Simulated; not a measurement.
**TaCuN2 under changes of volume**

One of the cells (12.377 Å³/atom); the others are scaled copies at fixed shape and fractional positions:

```
Ta Cu N
1.0
     1.56800    0.90529    5.81267
    -1.56800    0.90529    5.81267
     0.00000   -1.81057    5.81267
Ta Cu N
1 1 2
Direct
  0.50000 0.50000 0.50000
  0.00000 0.00000 0.00000
  0.88100 0.88100 0.88100
  0.11900 0.11900 0.11900
```

| Item | Value |
| --- | --- |
| Program | unnamed code |
| Functional | PBEsol |
| Potentials or basis | built-in PAW |
| Cutoff | 420 eV (not typed: the program's choice for these potentials) |
| k mesh | 10 × 10 × 10 |
| Occupations | fermi-dirac, width 0.05 eV |
| Spin | no spin polarisation |

| volume (Å³/atom) | energy over the lowest point (meV/atom) | pressure (GPa) | gap on the mesh (eV) | largest force (eV/Å) |
| --- | --- | --- | --- | --- |
| 11.634 | 170.28 | 36.6 | 0.93 | 7.830 |
| 11.881 | 119.22 | 29.6 | 0.94 | 7.328 |
| 12.129 | 78.42 | 23.3 | 0.94 | 6.855 |
| 12.377 | 46.90 | 17.6 | 0.94 | 6.408 |
| 12.624 | ? | ? | ? | ? |
| 12.872 | 8.45 | 7.6 | 0.95 | 5.587 |
| 13.119 | 0.00 | 3.4 | 0.95 | 5.211 |

Question: What does the run at 12.624 Å³/atom give?

Answer: Energy over the lowest point 23.84 meV/atom; pressure 12.4 GPa; gap on the mesh 0.94 eV; largest force 5.986 eV/Å.

Worked out: A Birch-Murnaghan fit of order 3 (a polynomial in V^(-2/3)) to the other rows has its minimum at 13.34 Å³/atom, just outside them, with B0 = V·E''(V) = 199 GPa and B' = 4.3 at fixed shape and positions, which overstates the stiffness. It gives 23.91 meV/atom at 12.624 Å³/atom, against the run's 23.84, and -dE/dV = 12.4 GPa, against 12.4. A straight line through the other rows of the gap, of slope 0.152 eV per unit of ln V, gives 0.95 eV, against the run's 0.94.

Energies are extrapolated to zero smearing.

Caveats: spin-orbit coupling is left out, which moves the levels of the heavy elements; the PAW data sets come from PBE, with cores solved anew for the run's functional, which leaves a small shift of forces and pressure; forces of over 1 eV/Å show positions far from the minimum, so gaps and moduli don't describe the material at rest.

A mesh can miss the band edges.

Cost: 7 timed runs behind this (PBEsol single point; inputs of 4 atoms) needed 4.3 to 6.7 s of wall time each (median 6.3 s), on one thread of Intel Xeon at 2.3 GHz. Launch command: `dft run input.yaml --threads 1 --pin off --max-ram 3584MiB --backend cpu --events-out ev --progress --plain --runs-dir out`. The hosts were shared, so the times are rough. The program was a development build.
